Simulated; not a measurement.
**What DFT gives for YbFe2**

```
Fe Yb
1.0
     0.00000    3.66247    3.66247
     3.66247    0.00000    3.66247
     3.66247    3.66247    0.00000
Fe Yb
4 2
Direct
  0.62500 0.62500 0.62500
  0.12500 0.62500 0.62500
  0.62500 0.62500 0.12500
  0.62500 0.12500 0.62500
  0.00000 0.00000 0.00000
  0.25000 0.25000 0.25000
```

Level: PBE, no spin polarisation; 420 eV; 6×6×6 Γ-centred mesh; fermi-dirac occupations (width 0.1 eV); the program, fixed geometry.

(1) Describe some of the short contacts.

(2) Is it stable against the elements?

(3) How is the charge shared?

(4) Metal or insulator?

(5) What does the stress say?

Origin: a database entry at a rescaled volume. Caveats: no spin polarisation, so a magnetic state may lie lower; atoms or cell far from equilibrium; f levels without a U or exact exchange are poorly placed.

Results:

(1) Fe–Fe at 2.59 Å: least valence density 0.30 e/Å³ and ELF 0.32 there. Fe–Yb at 3.04 Å: least valence density 0.17 e/Å³ and ELF 0.18 there. Yb–Yb at 3.17 Å: least valence density 0.11 e/Å³ and ELF 0.06 there. These are pseudo-fields; inside the PAW spheres they differ from the all-electron ones.

(2) 0.31 eV an atom against the elements' usual phases (free molecules for gases, crystals otherwise, with no correction for O₂ or N₂), so at this geometry it isn't bound against them. Relaxing would lower it.

(3) Bader charges in e: Yb +1.18, Fe -0.59. In the mean Yb gives up most and Fe takes most.

(4) It is a metal, with about 18 states/eV a cell as the mean within 0.25 eV of the Fermi level, mostly Fe d (78 %) and Yb f (17 %).

(5) The pressure is -11.1 GPa (compression positive), so with the atoms held at these fractions the cell would first shrink.

Cost: the run behind this (6 atoms in its input) took 49 s of wall time on one thread (processor not recorded). The program was a development build.
